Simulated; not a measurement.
CaF2: computed properties

The calculation used an electronic-structure code, DFT r2SCAN, scalar-relativistic, plane waves, PAW.

Plane waves to 500 eV, a k mesh through Γ of 4×6×4 on the computed 12-atom cell and Gaussian smearing (0.02 eV); no spin polarisation.

The structure is relaxed at this level of theory with its symmetry kept. This form isn't the usual stable structure of the compound.

```
CELL_PARAMETERS angstrom
5.92742 0.00000 0.00000
0.00000 3.56194 0.00000
0.00000 0.00000 6.97124
ATOMIC_POSITIONS crystal
Ca 0.24907 0.25000 0.88882
Ca 0.75093 0.75000 0.11118
Ca 0.74907 0.25000 0.61118
Ca 0.25093 0.75000 0.38882
F 0.47879 0.25000 0.16464
F 0.52121 0.75000 0.83536
F 0.97879 0.25000 0.33536
F 0.02121 0.75000 0.66464
F 0.64270 0.75000 0.42613
F 0.35730 0.25000 0.57387
F 0.14270 0.75000 0.07387
F 0.85730 0.25000 0.92613
```

| Property | Result |
| --- | --- |
| Space group | Pnma (No. 62) |
| Volume per atom | 82.8 bohr³ |
| Formation energy from the elements' standard states (uncorrected) | -4.210 eV/atom |
| Generalised Kohn–Sham band gap | 8.73 eV, direct at Γ |
| Löwdin character of the top 1 eV of the valence band | F 2p 98 % |
| Electron masses at the edge by Cartesian direction of the standard setting (m_e; degenerate bands sorted by energy; no spin-orbit coupling) | x: 0.59; y: 0.55; z: 0.60 |
| Hole masses at the edge by Cartesian direction of the standard setting (m_e; degenerate bands sorted by energy; no spin-orbit coupling) | x: 8.2; y: 4.1; z: 0.99 |
| Bulk modulus | 83 GPa |
| Its pressure derivative | 6.0 |
| Electronic dielectric constant xx, yy, zz of the standard setting (independent particles) | 2.4, 2.4, 2.4 |

Cost: 12 runs of about 42 core-minutes in all, on Arm Neoverse V2 (shared hosts).